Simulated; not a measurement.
GaN: what symmetry allows forces and stress to be

```
CELL_PARAMETERS angstrom
0.01100 2.17988 2.16741
2.17841 0.00000 2.17841
2.14670 2.15917 0.03171
ATOMIC_POSITIONS crystal
Ga 0.00000 0.04967 0.00000
N 0.50000 0.45033 0.50000
```

Theory: DFT r2SCAN, scalar-relativistic, plane waves, PAW.

Settings: cutoff 500 eV, Γ-centred mesh 12×12×12 on the computed 2-atom cell, Gaussian smearing of 0.02 eV; no spin polarisation.

This distorted cell has space group C2, with 2 operations.

Problem. Without a calculation: in which directions can each atom feel a force?

Solution. A force must be left unchanged by every operation that keeps its atom in place, so it lies in the space that those operations leave fixed. Atoms that the group maps onto each other feel forces of one size.
| atom | site symmetry | operations at the site | equivalent to atom | allowed force (Cartesian) |
| --- | --- | --- | --- | --- |
| Ga1 | 2 | 2 | 1 | along (0.71, 0.00, 0.71) |
| N2 | 2 | 2 | 2 | along (0.71, 0.00, 0.71) |

That leaves 2 independent force components of 6, tied by 1 condition that the forces sum to zero, so 1 remains. A relaxation in this cell that keeps the symmetry moves the atoms in these directions alone.

Problem. And the stress tensor?

Solution. It must be invariant under the point group, which leaves 4 independent components: xx = zz. Further linear relations between components hold in this frame.

Problem. Do the computed values obey this?

Solution. Yes. Forces (eV/Å):
```
Ga1 -0.427  0.000 -0.427
N2   0.427  0.000  0.427
```

Stress (GPa, compression positive, xx yy zz yz xz xy): 0.33 -17.25 0.33 -1.92 -3.19 1.92. The program imposes the same operations on density, forces and stress, so this confirms the analysis and is no independent test of the calculation.

This rock-salt form isn't the usual stable structure of the compound.

The r2SCAN single point behind this (2 atoms in its input) took 36 s of wall time on one thread (processor not recorded). Launch command: `dft run input.yaml --threads 1 --pin off --max-ram 2560MiB --backend cpu --events-out ev --progress --plain --runs-dir out`. The program was a development build.
